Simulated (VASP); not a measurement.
# SnSb (Fm-3m) in VASP: notebook

One crystal, SnSb, is run at these levels: PBE; tasks: single point, relaxation of cell and atoms.

Program: VASP 6.6.1. These are calculated values, not measurements. Logs are shortened: lines on timing, memory, paths and dates and some standing lists are left out, and cuts for length are marked.

### 1 The crystal as given

Symmetry: Fm-3m, No. 225, cubic system. The conventional cell has a = 6.190 Å, b = 6.190 Å, c = 6.190 Å, α = 90.00°, β = 90.00°, γ = 90.00°. Around Sn (site symmetry m-3m) lie 6 Sb at 3.10 Å. Sb (site symmetry m-3m) has 6 Sn at 3.10 Å as nearest neighbours.

Measurements of this composition are mostly on another form, of space group No. 166.

### 2 Single point, PBE (cell and atoms relaxed tightly for response)

INCAR

```
SYSTEM = SnSb
PREC = Accurate ; ENCUT = 520
EDIFF = 1E-6 ; ISMEAR = -1
SIGMA = 0.15 ; LREAL = .False.
LASPH = .True. ; NELM = 100
ALGO = Normal ; ISIF = 2
LWAVE = .False. ; LCHARG = .True.
GGA = PE ; LELF = .True.
LVHAR = .True. ; NBANDS = 16
```

KPOINTS

```
regular mesh
0
Gamma
  12 12 12
  0 0 0
```

POSCAR

```
SnSb
1.0
    0.0000000000      3.0978457989      3.0978457989
    3.0978457989      0.0000000000      3.0978457989
    3.0978457989      3.0978457989      0.0000000000
Sn Sb
1 1
Direct
    0.0000000000      0.0000000000      0.0000000000
    0.5000000000      0.5000000000      0.5000000000
```

Potentials or basis: VASP PAW PBE potentials, release 64 (Sn_d, Sb).

Command:

```console
$ cat potpaw_PBE.64/Sn_d/POTCAR potpaw_PBE.64/Sb/POTCAR > POTCAR
$ mpirun -np 1 vasp_std > vasp.out
```

OUTCAR:

```text
SYSTEM = SnSb
   PREC = Accurate
   ENCUT = 520
   EDIFF = 1E-6
   ISMEAR = -1
   LREAL = .False.
   LASPH = .True.
   NELM = 100
   ISIF = 2
   GGA = PE

 ion  position               nearest neighbor table
   1  0.000  0.000  0.000-   2 3.10   2 3.10   2 3.10   2 3.10   2 3.10   2 3.10
   2  0.500  0.500  0.500-   1 3.10   1 3.10   1 3.10   1 3.10   1 3.10   1 3.10

  LATTYP: Found a face centered cubic cell.
 ALAT       =     6.1956915978

  Lattice vectors:

 A1 = (   0.0000000000,   3.0978457989,   3.0978457989)
 A2 = (   3.0978457989,   0.0000000000,   3.0978457989)
 A3 = (   3.0978457989,   3.0978457989,   0.0000000000)

Analysis of symmetry for initial positions (statically):
=====================================================================
 Subroutine PRICEL returns:
 Original cell was already a primitive cell.

 Routine SETGRP: Setting up the symmetry group for a
 face centered cubic supercell.

 Subroutine GETGRP returns: Found 48 space group operations
 (whereof 48 operations were pure point group operations)
 out of a pool of 48 trial point group operations.

The static configuration has the point symmetry O_h .

Analysis of symmetry for dynamics (positions and initial velocities):
=====================================================================
 Subroutine PRICEL returns:
 Original cell was already a primitive cell.

 Routine SETGRP: Setting up the symmetry group for a
 face centered cubic supercell.

 Subroutine GETGRP returns: Found 48 space group operations
 (whereof 48 operations were pure point group operations)
 out of a pool of 48 trial point group operations.

The dynamic configuration has the point symmetry O_h .

 Subroutine INISYM returns: Found 48 space group operations
 (whereof 48 operations are pure point group operations),
 and found     1 'primitive' translations

----------------------------------------------------------------------------------------

                                     Primitive cell

  volume of cell :      59.4579

  direct lattice vectors                    reciprocal lattice vectors
     0.000000000  3.097845799  3.097845799    -0.161402482  0.161402482  0.161402482
     3.097845799  0.000000000  3.097845799     0.161402482 -0.161402482  0.161402482
     3.097845799  3.097845799  0.000000000     0.161402482  0.161402482 -0.161402482

  length of vectors
     4.381015543  4.381015543  4.381015543     0.279557299  0.279557299  0.279557299

  position of ions in fractional coordinates (direct lattice)
     0.000000000  0.000000000  0.000000000
     0.500000000  0.500000000  0.500000000

  ion indices of the primitive-cell ions
   primitive index   ion index
                 1           1
                 2           2

----------------------------------------------------------------------------------------

 KPOINTS: regular mesh

Automatic generation of k-mesh.
 Grid dimensions read from file:
 generate k-points for:   12   12   12

 Generating k-lattice:

  Cartesian coordinates                     Fractional coordinates (reciprocal lattice)
    -0.013450207  0.013450207  0.013450207     0.083333333  0.000000000  0.000000000
     0.013450207 -0.013450207  0.013450207     0.000000000  0.083333333  0.000000000
     0.013450207  0.013450207 -0.013450207     0.000000000  0.000000000  0.083333333

  Length of vectors
     0.023296442  0.023296442  0.023296442

  Shift w.r.t. Gamma in fractional coordinates (k-lattice)
     0.000000000  0.000000000  0.000000000

 Subroutine IBZKPT returns following result:
 ===========================================

 Found     72 irreducible k-points:

 Following reciprocal coordinates:
            Coordinates               Weight
  0.000000  0.000000  0.000000      1.000000
  0.083333  0.000000  0.000000      8.000000
  0.166667  0.000000  0.000000      8.000000
  0.250000  0.000000  0.000000      8.000000
  0.333333  0.000000  0.000000      8.000000
  0.416667  0.000000  0.000000      8.000000
[... 16 lines left out ...]
  0.500000  0.166667  0.000000     24.000000
 -0.416667  0.166667  0.000000     24.000000
 [... further k-points ...]
   k-points           NKPTS =     72   k-points in BZ     NKDIM =     72   number of bands    NBANDS=     16
   number of dos      NEDOS =    301   number of ions     NIONS =      2
   total plane-waves  NPLWV =  46656
   dimension x,y,z NGX =    36 NGY =   36 NGZ =   36
   dimension x,y,z NGXF=    72 NGYF=   72 NGZF=   72
   ions per type =               1   1
   NGX,Y,Z   is equivalent  to a cutoff of  13.66, 13.66, 13.66 a.u.
   NGXF,Y,Z  is equivalent  to a cutoff of  27.32, 27.32, 27.32 a.u.
 SYSTEM =  SnSb
   PREC   = accura    normal or accurate (medium, high low for compatibility)
   ISTART =      0    job   : 0-new  1-cont  2-samecut
   ICHARG =      2    charge: 1-file 2-atom 10-const
   ISPIN  =      1    spin polarized calculation?
   LNONCOLLINEAR =      F non collinear calculations
   LSORBIT =      F    spin-orbit coupling
   LASPH  =      T    aspherical Exc in radial PAW
   ENCUT  =  520.0 eV  38.22 Ry    6.18 a.u.   8.15  8.15  8.15*2*pi/ulx,y,z
   NELM   =    100;   NELMIN=  2; NELMDL= -5     # of ELM steps
   EDIFF  = 0.1E-05   stopping-criterion for ELM
   LREAL  =      F    real-space projection
   EDIFFG = 0.1E-04   stopping-criterion for IOM
   NSW    =      0    number of steps for IOM
   IBRION =     -1    ionic relax: 0-MD 1-quasi-New 2-CG
   NFREE  =      0    steps in history (QN), initial steepest desc. (CG)
   ISIF   =      2    stress and relaxation
   ISYM   =      2    0-nonsym 1-usesym 2-fastsym
   POTIM  = 0.5000    time-step for ionic-motion
   TEBEG  =    0.0;   TEEND  =   0.0 temperature during run
   PSTRESS=    0.0 pullay stress
   NELECT =      19.0000    total number of electrons
   NUPDOWN=      -1.0000    fix difference up-down
   EMIN   =  10.00;   EMAX   =-10.00  energy-range for DOS
   EFERMI =   0.00;   METHOD = LEGACY
   ISMEAR =    -1;   SIGMA  =   0.15  broadening in eV -4-tet -1-fermi 0-gaus
   EFERMI_NEDOS =   21; number of points for ismear=-14 and -15
   IALGO  =     38    algorithm
   IMIX   =      4    mixing-type and parameters
     AMIX     =   0.40;   BMIX     =  1.00
     AMIX_MAG =   1.60;   BMIX_MAG =  1.00
  volume/ion in A,a.u.               =      29.73       200.62
  Fermi-wavevector in a.u.,A,eV,Ry     =   1.119239  2.115055 17.043968  1.252696
  Thomas-Fermi vector in A             =   2.255877
   LORBIT       =      0    0 simple, 1 ext, 2 COOP (PROOUT), +10 PAW based schemes
   GGA     = PE    functional components
   LHFCALC =     F    Hartree Fock is set to
   AEXX    =    0.0000 exact exchange contribution
   IVDW    =     0    specifies the selected vdW correction
   LEPSILON=     F    determine dielectric tensor
   LRPA    =     F    only Hartree local field effects (RPA)
 non-spin polarized calculation
  energy-cutoff  :      520.00
  volume of cell :       59.46
 maximum number of plane-waves:      1639
 NGX is ok and might be reduce to    36
   NGX = 17   NGY = 17   NGZ = 17

 number of electron      18.9999999 magnetization

 Free energy of the ion-electron system (eV)
  ---------------------------------------------------
  ext. energy  EPLUGINS =         0.00000000
  ---------------------------------------------------
  free energy    TOTEN  =        -8.01601599 eV

  energy without entropy =       -7.93869529  energy(sigma->0) =       -7.97735564

 E-fermi :   6.9204     XC(G=0):  -9.7277

 val. band max:        6.9099936569   @ k =  -0.4167   0.2500   0.0833
 cond. band min:       6.9720656005   @ k =   0.4167   0.0833   0.0000
 fundamental gap:      0.0620719436
 Fermi energy:         6.9203684508

 k-point     1 :       0.0000    0.0000    0.0000
  band No.  band energies     occupation
      1     -14.5074      2.00000
      2     -14.5074      2.00000
      3     -14.4946      2.00000
      4     -14.4946      2.00000
      5     -14.4946      2.00000
      6      -4.5730      2.00000
[... 8 lines left out ...]
     15      12.3251      0.00000
     16      12.3251      0.00000

 k-point     2 :       0.0833    0.0000    0.0000
  band No.  band energies     occupation
      1     -14.5077      2.00000
      2     -14.5077      2.00000
      3     -14.4944      2.00000
      4     -14.4941      2.00000
      5     -14.4941      2.00000
      6      -4.4973      2.00000
[... 8 lines left out ...]
     15      12.4779      0.00000
     16      12.4779      0.00000

 k-point     3 :       0.1667    0.0000    0.0000
  band No.  band energies     occupation
      1     -14.5088      2.00000
      2     -14.5088      2.00000
      3     -14.4941      2.00000
      4     -14.4927      2.00000
      5     -14.4927      2.00000
      6      -4.2718      2.00000
[... 8 lines left out ...]
     15      12.9143      0.00000
     16      12.9143      0.00000

 k-point     4 :       0.2500    0.0000    0.0000
  band No.  band energies     occupation
      1     -14.5104      2.00000
      2     -14.5104      2.00000
      3     -14.4937      2.00000
      4     -14.4907      2.00000
      5     -14.4907      2.00000
      6      -3.9019      2.00000
[... 8 lines left out ...]
     15      13.6082      0.00000
     16      13.6082      0.00000
[... 324 lines left out ...]
 k-point    22 :       0.4167    0.1667    0.0000
  band No.  band energies     occupation
      1     -14.5172      2.00000
      2     -14.5088      2.00000
      3     -14.4940      2.00000
      4     -14.4876      2.00000
      5     -14.4859      2.00000
      6      -2.9833      2.00000
[... 8 lines left out ...]
     15      16.2652      0.00000
     16      16.4957      0.00000

 k-point    23 :       0.5000    0.1667    0.0000
  band No.  band energies     occupation
      1     -14.5170      2.00000
      2     -14.5107      2.00000
      3     -14.4925      2.00000
      4     -14.4873      2.00000
      5     -14.4853      2.00000
      6      -2.4567      2.00000
[... 8 lines left out ...]
     15      16.3119      0.00000
     16      16.7130      0.00000

 k-point    24 :      -0.4167    0.1667    0.0000
  band No.  band energies     occupation
      1     -14.5158      2.00000
      2     -14.5121      2.00000
      3     -14.4915      2.00000
      4     -14.4875      2.00000
      5     -14.4858      2.00000
      6      -2.3301      2.00000
[... 8 lines left out ...]
     15      14.9798      0.00000
     16      15.4622      0.00000

 [... further k-points ...]

------------------------ aborting loop because EDIFF is reached ----------------------------------------

  FORCE on cell =-STRESS in cart. coord.  units (eV):
  Direction    XX          YY          ZZ          XY          YZ          ZX
  --------------------------------------------------------------------------------------
  -------------------------------------------------------------------------------------
  Total       -0.0079161     -0.0079161     -0.0079161      0.0000000     -0.0000000      0.0000000
  in kB       -0.2133106     -0.2133106     -0.2133106      0.0000000     -0.0000000      0.0000000
  external PRESSURE =      -0.2133106 kB  Pullay stress =       0.0000000 kB

 VOLUME and BASIS-vectors are now :
 -----------------------------------------------------------------------------
  energy-cutoff  :      520.00
  volume of cell :       59.46
      direct lattice vectors                 reciprocal lattice vectors
     0.000000000  3.097845799  3.097845799    -0.161402482  0.161402482  0.161402482
     3.097845799  0.000000000  3.097845799     0.161402482 -0.161402482  0.161402482
     3.097845799  3.097845799  0.000000000     0.161402482  0.161402482 -0.161402482

 POSITION                                       TOTAL-FORCE (eV/Angst)
 -----------------------------------------------------------------------------------
      0.00000      0.00000      0.00000         0.000000      0.000000     -0.000000
      3.09785      3.09785      3.09785         0.000000      0.000000      0.000000
 -----------------------------------------------------------------------------------
    total drift:                               -0.000000      0.000000      0.000000

  FREE ENERGIE OF THE ION-ELECTRON SYSTEM (eV)
  ---------------------------------------------------
  free  energy   TOTEN  =        -8.0160159898 eV

  energy  without entropy=       -7.9386952944  energy(sigma->0) =       -7.97735564
```

Wall time 63 s (1 thread of Intel Xeon Platinum 8488C (Sapphire Rapids), shared host); peak memory 0.24 GiB.

What came out:

| Property | Result |
| --- | --- |
| Free energy | -8.0160 eV |
| Pressure | 0.0 GPa |
| Band gap on the k mesh | none (metal or under the smearing width) |

The run has no spin-orbit coupling, so splittings on Sb are missing.

### 3 Single point, PBE

INCAR

```
SYSTEM = SnSb
ALGO = Normal
EDIFF = 1E-6
ENCUT = 520
GGA = PE
ISIF = 2
ISMEAR = 0
LASPH = .TRUE.
LCHARG = .FALSE.
LREAL = .FALSE.
LWAVE = .FALSE.
NBANDS = 16
NELM = 100
PREC = Accurate
SIGMA = 0.1
```

KPOINTS

```
k-points
0
G
  12 12 12
  0 0 0
```

POSCAR

```
SnSb
1.0
    0.0000000000      3.0951631730      3.0951631730
    3.0951631730      0.0000000000      3.0951631730
    3.0951631730      3.0951631730      0.0000000000
Sn Sb
1 1
Direct
    0.0000000000      0.0000000000      0.0000000000
    0.5000000000      0.5000000000      0.5000000000
```

Potentials or basis: VASP PAW PBE potentials, release 64 (Sn_d, Sb).

Command:

```console
$ cat potpaw_PBE.64/Sn_d/POTCAR potpaw_PBE.64/Sb/POTCAR > POTCAR
$ mpirun -np 1 vasp_std > vasp.out
```

It took 52 s on 1 thread of Intel Xeon Platinum 8259CL at 2.50GHz (Skylake/Cascade Lake), shared host; peak memory 0.25 GiB.

Results (log left out):

```
Free energy            : -7.9793 eV
Pressure               : -0.1 GPa
Band gap on the k mesh : none (metal or under the smearing width)
```

Levels at points of the mesh, in eV from the Fermi level:
```
           k point  band 8  band 9  band 10  band 11  band 12  band 13
(0.00, 0.00, 0.00)   -0.78   -0.78    -0.78     4.45     4.45     4.45
(0.50, 0.00, 0.00)   -0.18   -0.18     0.90     0.90     1.20     1.50
(0.50, 0.50, 0.00)   -4.98   -2.80    -2.80     2.60     6.61     6.61
```

### 4 Relaxation of cell and atoms, PBE

This run uses another cell than the first one, of 28.79 Å³/atom, 0.971 times its volume.

INCAR

```
SYSTEM = SnSb
ALGO = Normal ; EDIFF = 1E-7
EDIFFG = -0.005 ; ENCUT = 600
GGA = PE ; IBRION = 2
ISIF = 3 ; ISMEAR = 0
LASPH = .TRUE. ; LCHARG = .FALSE.
LREAL = .FALSE. ; LWAVE = .FALSE.
NELM = 100 ; NSW = 100
PREC = Accurate ; SIGMA = 0.1
```

KPOINTS is that of step 3.

POSCAR

```
SnSb
1.0
    0.0000000000      3.0650000000      3.0650000000
    3.0650000000      0.0000000000      3.0650000000
    3.0650000000      3.0650000000      0.0000000000
Sn Sb
1 1
Direct
    0.0000000000      0.0000000000      0.0000000000
    0.5000000000      0.5000000000      0.5000000000
```

Command:

```console
$ cat potpaw_PBE.64/Sn_d/POTCAR potpaw_PBE.64/Sb/POTCAR > POTCAR
$ mpirun -np 1 vasp_std > vasp.out
```

Run time: 1.8 min. Hardware: 1 thread of Intel Xeon Platinum 8259CL at 2.50GHz (Skylake/Cascade Lake), shared host; peak memory 0.25 GiB.

The run converged. Its results:

```
Free energy                            : -7.9793 eV
Relaxed volume                         : 29.62 Å³/atom
Relaxed cell                           : a = 4.375 Å, b = 4.375 Å, c = 4.375 Å, α = 60.00°, β = 60.00°, γ = 60.00°
Space group after relaxing (to 0.05 Å) : Fm-3m (No. 225)
Energy gained by relaxing              : 3.9 meV/atom
Ionic steps                            : 3
Pressure after relaxing                : 0.0 GPa
Band gap on the k mesh                 : none (metal or under the smearing width)
```

Step by step:
```tsv
step	energy change (eV)	largest force (eV/Å)	pressure (GPa)	volume (Å³)
1	0.0000	0.0000	1.57	57.59
2	-0.0064	0.0000	-0.61	59.97
3	-0.0078	0.0000	0.01	59.23
```

Final structure:
```
Sn Sb
1.0
     0.00000    3.09391    3.09391
     3.09391    0.00000    3.09391
     3.09391    3.09391    0.00000
Sn Sb
1 1
Direct
  0.00000 0.00000 0.00000
  0.50000 0.50000 0.50000
```

Levels at points of the mesh, in eV from the Fermi level:
```csv
k point,band 7,band 8,band 9,band 10,band 11,band 12,band 13
"(0.00, 0.00, 0.00)",-2.61,-0.78,-0.78,-0.78,4.45,4.45,4.45
"(0.50, 0.00, 0.00)",-7.95,-0.18,-0.18,0.90,0.90,1.20,1.50
"(0.50, 0.50, 0.00)",-5.58,-4.99,-2.81,-2.81,2.60,6.61,6.61
```

The run has no spin-orbit coupling, so splittings on Sb are missing. Zero-point motion and thermal expansion aren't in these numbers.

### 5 Summary

| task | cell | cutoff (eV) | smearing | gap on the mesh (eV) | pressure (GPa) |
| --- | --- | --- | --- | --- | --- |
| single point | cell and atoms relaxed tightly for response | 520 | fermi-dirac 0.15 eV | none | 0.0 |
| single point | Fm-3m, 29.65 Å³/atom | 520 | gaussian 0.1 eV | none | -0.1 |
| relaxation of cell and atoms | relaxed | 600 | gaussian 0.1 eV | none | 0.0 |

Alike in all rows: level PBE; potentials or basis VASP PAW PBE potentials, release 64 (Sn_d, Sb); no spin polarisation; k mesh 12 × 12 × 12.

Total energies depend on the potentials used, so only differences within one code and one set of settings carry meaning.
